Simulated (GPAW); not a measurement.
Crystal: BeTe.

```
Te Be
1.0
     0.00000    2.77000    2.77000
     2.77000    0.00000    2.77000
     2.77000    2.77000    0.00000
Te Be
1 1
Direct
  0.75000 0.75000 0.75000
  0.00000 0.00000 0.00000
```

- Program: GPAW 26.7.0
- Task: relaxation of cell and atoms
- Functional: RPBE
- Dispersion: D3(BJ)
- Potentials or basis: the program's PAW data sets (release 1.2.1) made for this functional
- Cutoff: 800 eV
- Basis: pw
- k mesh: 8 × 8 × 8
- Occupations: fermi-dirac, width 0.05 eV
- Spin: no spin polarisation

At the start: pressure -7.0 GPa; volume 21.25 Å³/atom.

Problem. Where does the relaxation end?

Solution. Over 4 steps the energy falls by 57.0 meV/atom and the volume is 18.92 Å³/atom (-11.0 %); space group F-43m (No. 216, to 0.05 Å).

Step by step:
| step | energy change (eV) | largest force (eV/Å) | pressure (GPa) | volume (Å³) |
| --- | --- | --- | --- | --- |
| 1 | 0.0000 | 0.0000 | -7.04 | 42.51 |
| 2 | -0.0345 | 0.0000 | -6.07 | 41.67 |
| 3 | -0.1128 | 0.0000 | 0.89 | 37.36 |
| 4 | -0.1139 | 0.0000 | -0.08 | 37.83 |

Final structure:
```xyz
2
Lattice="0.0000 2.6645 2.6645 2.6645 0.0000 2.6645 2.6645 2.6645 0.0000" Properties=species:S:1:pos:R:3 pbc="T T T"
Te    3.9967    3.9967    3.9967
Be    0.0000    0.0000    0.0000
```

Caveat: the real-space grid changes only in steps as the cell moves; the volume moved by -11 % from the deposited cell, more than functionals usually miss.

Run time: the RPBE+D3(BJ) cell relaxation behind this (2 atoms in its input) needed 39 s on one thread of Arm Neoverse V2. The host was shared, so the time is rough.
